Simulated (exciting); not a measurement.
# NbRu (Pm-3m) in exciting: further runs

One crystal, NbRu, is run at these levels: BLYP, PBEsol (libxc); tasks: band structure, equation of state.

Everything below comes from runs of exciting sodium. Logs are shortened: lines on timing, memory, paths and dates and some standing lists are left out, and cuts for length are marked.

## Step 1: The structure

The structure is cubic, space group Pm-3m (No. 221). Conventional cell: a = 3.430 Å, b = 3.430 Å, c = 3.430 Å, α = 90.00°, β = 90.00°, γ = 90.00°. Around Ru (site symmetry m-3m) lie 8 Nb at 2.97 Å. Nb (site symmetry m-3m) has 8 Ru at 2.97 Å as nearest neighbours.

## Step 2: Band structure, BLYP, spin-orbit coupling, no magnetisation

The input, input.xml:

```xml
<input>
  <title>NbRu</title>
  <structure speciespath="./" tshift="false">
    <crystal scale="1">
      <basevect>6.481496095887 0.000000000000 0.000000000000</basevect>
      <basevect>0.000000000000 6.481496095887 0.000000000000</basevect>
      <basevect>0.000000000000 0.000000000000 6.481496095887</basevect>
    </crystal>
    <species speciesfile="Ru.xml" rmt="2.3">
      <atom coord="0.500000000000 0.500000000000 0.500000000000"/>
    </species>
    <species speciesfile="Nb.xml" rmt="2.3">
      <atom coord="0.000000000000 0.000000000000 0.000000000000"/>
    </species>
  </structure>
  <groundstate do="fromscratch" ngridk="6 6 6" rgkmax="9" gmaxvr="14" lmaxapw="10" lmaxmat="10" lmaxvr="8" stype="Methfessel-Paxton 1" swidth="0.00734986" nempty="54" ValenceRelativity="iora*" epsengy="1e-05" epspot="1e-05" maxscl="60" outputlevel="normal">
    <libxc exchange="XC_GGA_X_B88" correlation="XC_GGA_C_LYP"/>
    <spin spinorb="true"/>
  </groundstate>
  <properties>
    <bandstructure>
      <plot1d>
        <path steps="80">
          <point coord="0 0 0" label="G"/>
          <point coord="0 0.5 0" label="X"/>
          <point coord="0.5 0.5 0" label="M"/>
          <point coord="0 0 0" label="G"/>
          <point coord="0.5 0.5 0.5" label="R"/>
          <point coord="0 0.5 0" label="X" breakafter="true"/>
          <point coord="0.5 0.5 0" label="M"/>
          <point coord="0.5 0.5 0.5" label="R"/>
        </path>
      </plot1d>
    </bandstructure>
    <dos nwdos="300" winddos="-0.6 0.5" inttype="tetra" ngrdos="100" nsmdos="0"/>
  </properties>
</input>
```

Potentials or basis: all-electron LAPW+lo, shipped species files, valence relativity iora*.

On the command line:

```bash
OMP_NUM_THREADS=1 exciting_smp
```

INFO.OUT:

```text
================================================================================
EXCITING SODIUM started
[... 10 lines left out ...]

 Lattice vectors (cartesian) :
      6.4814960959      0.0000000000      0.0000000000
      0.0000000000      6.4814960959      0.0000000000
      0.0000000000      0.0000000000      6.4814960959

 Reciprocal lattice vectors (cartesian) :
      0.9694035473      0.0000000000      0.0000000000
      0.0000000000      0.9694035473      0.0000000000
      0.0000000000      0.0000000000      0.9694035473

 Unit cell volume                           :     272.2863005102
 Brillouin zone volume                      :       0.9109904280

 Species :    1 (Ru)
     parameters loaded from                 :    Ru.xml
     name                                   :    ruthenium
     nuclear charge                         :     -44.00000000
     electronic charge                      :      44.00000000
     atomic mass                            :  184239.33920000
     muffin-tin radius                      :       2.30000000
     # of radial points in muffin-tin       :     400

     atomic positions (lattice) :
       1 :   0.50000000  0.50000000  0.50000000

 Species :    2 (Nb)
     parameters loaded from                 :    Nb.xml
     name                                   :    niobium
     nuclear charge                         :     -41.00000000
     electronic charge                      :      41.00000000
     atomic mass                            :  169357.97030000
     muffin-tin radius                      :       2.30000000
     # of radial points in muffin-tin       :     400

     atomic positions (lattice) :
       1 :   0.00000000  0.00000000  0.00000000

 Total number of atoms per unit cell        :       2

 Spin treatment                             :    spin-polarised
 Spin-orbit coupling is included
 Global magnetic field (cartesian) :        0.00000000   0.00000000   0.00000000
 non-collinear magnetisation

 Number of Bravais lattice symmetries       :      48
 Number of crystal symmetries               :      48

 k-point grid                               :       6    6    6
 Total number of k-points                   :      20
 k-point set is reduced with crystal symmetries

 R^MT_min * |G+k|_max (rgkmax)              :       9.00000000
 Species with R^MT_min                      :       1 (Ru)
 Maximum |G+k| for APW functions            :       3.91304348
 Maximum |G| for potential and density      :      14.00000000

 G-vector grid sizes                        :      30    30    30
 Total number of G-vectors                  :   12557

 Maximum angular momentum used for
     APW functions                          :      10
     computing H and O matrix elements      :      10
     potential and density                  :       8
     inner part of muffin-tin               :       2

 Total nuclear charge                       :     -85.00000000
 Total electronic charge                    :      85.00000000
 Total core charge                          :      56.00000000
 Total valence charge                       :      29.00000000

 Number of empty states                     :      54
 Total number of valence states             :     138

 Maximum Hamiltonian size                   :     318
 Maximum number of plane-waves              :     292
 Total number of local-orbitals             :      26

 Exchange-correlation type                  :     100
     libxc; exchange: Becke 88; correlation: Lee, Yang & Parr (see libxc for references)

 Smearing scheme                            :    Methfessel-Paxton order 1, Phys. Rev. B 40, 3616 (1989)
 Smearing width                             :       0.00734986

 Using multisecant Broyden potential mixing
[... 16 lines left out ...]
+ SCF iteration number :    1                                                  +
++++++++++++++++++++++++++++++++++++++++++++++++++++++++++++++++++++++++++++++++
 Total energy                               :     -8342.36188340
 _______________________________________________________________
 Fermi energy                               :         0.40356977
 Kinetic energy                             :      8677.38009318
 Coulomb energy                             :    -16766.24324343
 Exchange energy                            :      -249.22756257
 Correlation energy                         :        -4.27117057
 No external B-field energy in total energy

 DOS at Fermi energy (states/Ha/cell)       :        73.07977668

 Electron charges :
     core                                   :        56.00000000
     core leakage                           :         0.00000985
     valence                                :        29.00000000
     interstitial                           :         5.24850141
     charge in muffin-tin spheres :
                  atom     1    Ru          :        42.32432007
                  atom     2    Nb          :        37.42717851
     total charge in muffin-tins            :        79.75149859
     total charge                           :        85.00000000

 Moments :
     interstitial                 :     0.00000000     0.00000000    -0.00000000
     moment in muffin-tin spheres :
         atom     1    Ru         :     0.00000000     0.00000000     0.00000000
         atom     2    Nb         :     0.00000000     0.00000000    -0.00000000
     total moment in muffin-tins  :     0.00000000     0.00000000     0.00000000
     total moment                 :     0.00000000     0.00000000    -0.00000000

++++++++++++++++++++++++++++++++++++++++++++++++++++++++++++++++++++++++++++++++
+ SCF iteration number :    2                                                  +
++++++++++++++++++++++++++++++++++++++++++++++++++++++++++++++++++++++++++++++++
 Total energy                               :     -8336.52519250
 _______________________________________________________________
 Fermi energy                               :         0.40093164
 Kinetic energy                             :      8680.47684753
 Coulomb energy                             :    -16763.80877499
 Exchange energy                            :      -248.92626141
 Correlation energy                         :        -4.26700362
 No external B-field energy in total energy

 DOS at Fermi energy (states/Ha/cell)       :        62.40974505

 Electron charges :
     core                                   :        56.00000000
     core leakage                           :         0.00000931
     valence                                :        29.00000000
     interstitial                           :         5.53883933
     charge in muffin-tin spheres :
                  atom     1    Ru          :        40.63761502
                  atom     2    Nb          :        38.82354565
     total charge in muffin-tins            :        79.46116067
     total charge                           :        85.00000000

 Moments :
     interstitial                 :    -0.00000000    -0.00000000    -0.00000000
     moment in muffin-tin spheres :
         atom     1    Ru         :     0.00000000     0.00000000     0.00000000
         atom     2    Nb         :     0.00000000     0.00000000     0.00000000
     total moment in muffin-tins  :     0.00000000     0.00000000     0.00000000
     total moment                 :    -0.00000000    -0.00000000     0.00000000

 RMS change in effective potential (target) :  0.111424      ( 0.100000E-04)
 Absolute change in total energy   (target) :   5.83669      ( 0.100000E-04)
 Charge distance                   (target) :  0.437174E-01  ( 0.100000E-04)
[... 433 lines left out ...]
 Moments :
     interstitial                 :    -0.00000000     0.00000000     0.00000000
     moment in muffin-tin spheres :
         atom     1    Ru         :     0.00000000     0.00000000    -0.00000000
         atom     2    Nb         :     0.00000000     0.00000000     0.00000000
     total moment in muffin-tins  :     0.00000000     0.00000000     0.00000000
     total moment                 :    -0.00000000     0.00000000     0.00000000

 RMS change in effective potential (target) :  0.165178E-07  ( 0.100000E-04)
 Absolute change in total energy   (target) :  0.328964E-05  ( 0.100000E-04)
 Charge distance                   (target) :  0.511443E-07  ( 0.100000E-04)

++++++++++++++++++++++++++++++++++++++++++++++++++++++++++++++++++++++++++++++++
+ SCF iteration number :   15                                                  +
++++++++++++++++++++++++++++++++++++++++++++++++++++++++++++++++++++++++++++++++
 Total energy                               :     -8353.30743373
 _______________________________________________________________
 Fermi energy                               :         0.37781944
 Kinetic energy                             :      8669.83841022
 Coulomb energy                             :    -16769.41426641
 Exchange energy                            :      -249.45753963
 Correlation energy                         :        -4.27403792
 No external B-field energy in total energy

 DOS at Fermi energy (states/Ha/cell)       :       132.85000079

 Electron charges :
     core                                   :        56.00000000
     core leakage                           :         0.00000935
     valence                                :        29.00000000
     interstitial                           :         5.00233946
     charge in muffin-tin spheres :
                  atom     1    Ru          :        41.86263261
                  atom     2    Nb          :        38.13502793
     total charge in muffin-tins            :        79.99766054
     total charge                           :        85.00000000

 Moments :
     interstitial                 :    -0.00000000     0.00000000    -0.00000000
     moment in muffin-tin spheres :
         atom     1    Ru         :     0.00000000     0.00000000    -0.00000000
         atom     2    Nb         :     0.00000000     0.00000000     0.00000000
     total moment in muffin-tins  :     0.00000000     0.00000000     0.00000000
     total moment                 :    -0.00000000     0.00000000     0.00000000

 RMS change in effective potential (target) :  0.636305E-08  ( 0.100000E-04)
 Absolute change in total energy   (target) :  0.836779E-06  ( 0.100000E-04)
 Charge distance                   (target) :  0.508218E-08  ( 0.100000E-04)

++++++++++++++++++++++++++++++++++++++++++++++++++++++++++++++++++++++++++++++++
| Convergency criteria checked for the last 2 iterations                       +
| Convergence targets achieved. Performing final SCF iteration                 +
++++++++++++++++++++++++++++++++++++++++++++++++++++++++++++++++++++++++++++++++
 Total energy                               :     -8353.30743529
 _______________________________________________________________
 Fermi energy                               :         0.37781944
 Kinetic energy                             :      8669.83840934
 Coulomb energy                             :    -16769.41426703
 Exchange energy                            :      -249.45753968
 Correlation energy                         :        -4.27403792
 No external B-field energy in total energy

 DOS at Fermi energy (states/Ha/cell)       :       132.85001203

 Electron charges :
     core                                   :        56.00000000
     core leakage                           :         0.00000935
     valence                                :        29.00000000
     interstitial                           :         5.00233939
     charge in muffin-tin spheres :
                  atom     1    Ru          :        41.86263258
                  atom     2    Nb          :        38.13502803
     total charge in muffin-tins            :        79.99766061
     total charge                           :        85.00000000

 Moments :
     interstitial                 :     0.00000000    -0.00000000     0.00000000
     moment in muffin-tin spheres :
         atom     1    Ru         :     0.00000000     0.00000000    -0.00000000
         atom     2    Nb         :     0.00000000     0.00000000     0.00000000
     total moment in muffin-tins  :     0.00000000     0.00000000     0.00000000
     total moment                 :     0.00000000    -0.00000000     0.00000000

++++++++++++++++++++++++++++++++++++++++++++++++++++++++++++++++++++++++++++++++
[... 12 lines left out ...]
| EXCITING SODIUM stopped                                                      =
================================================================================
```

Run time: 3.4 min. Hardware: 1 thread of Arm Neoverse V2, shared host; peak memory 0.16 GiB.

What came out:

```
Band gap on the k mesh                            : none (metal or under the smearing width)
All electrons inside the program's atomic spheres : Ru 41.86; Nb 38.14 (radii Ru 2.3, Nb 2.3 bohr)
Density of states at the Fermi level              : 4.88 states/eV per cell
```

Levels at the corners of the path, in eV from the Fermi level:
| point | band 24 | band 25 | band 26 | band 27 | band 28 | band 29 | band 30 | band 31 | band 32 | band 33 |
| --- | --- | --- | --- | --- | --- | --- | --- | --- | --- | --- |
| Γ | -1.71 | -1.71 | -1.71 | -1.53 | -1.53 | 0.67 | 0.67 | 0.67 | 0.67 | 2.34 |
| X | -1.66 | -1.51 | -1.51 | -1.45 | -1.45 | -0.87 | -0.87 | -0.15 | -0.15 | -0.05 |
| M | -2.77 | -0.18 | -0.18 | 0.04 | 0.04 | 0.99 | 0.99 | 1.04 | 1.04 | 1.05 |
| Γ | -1.71 | -1.71 | -1.71 | -1.53 | -1.53 | 0.67 | 0.67 | 0.67 | 0.67 | 2.34 |
| R | -2.07 | -2.00 | -2.00 | -2.00 | -2.00 | -0.12 | -0.12 | -0.12 | -0.12 | 2.35 |
| X | -1.66 | -1.51 | -1.51 | -1.45 | -1.45 | -0.87 | -0.87 | -0.15 | -0.15 | -0.05 |
| M | -2.77 | -0.18 | -0.18 | 0.04 | 0.04 | 0.99 | 0.99 | 1.04 | 1.04 | 1.05 |
| R | -2.07 | -2.00 | -2.00 | -2.00 | -2.00 | -0.12 | -0.12 | -0.12 | -0.12 | 2.35 |

States per cell in windows of 1 eV (zero at the Fermi level; states under -8 eV left out):
| from (eV) | total |
| --- | --- |
| -8.0 | 0.00 |
| -7.0 | 0.01 |
| -6.0 | 0.19 |
| -5.0 | 0.62 |
| -4.0 | 3.25 |
| -3.0 | 4.24 |
| -2.0 | 3.57 |
| -1.0 | 1.53 |
| 0.0 | 4.48 |
| 1.0 | 2.49 |
| 2.0 | 1.41 |
| 3.0 | 0.84 |
| 4.0 | 0.69 |
| 5.0 | 0.55 |
| 6.0 | 0.39 |
| 7.0 | 0.91 |

Caveat: total energies with spin-orbit coupling aren't reliable in this program, so none is listed and the log's shouldn't be used.

(Continued in part 2 of 2.)
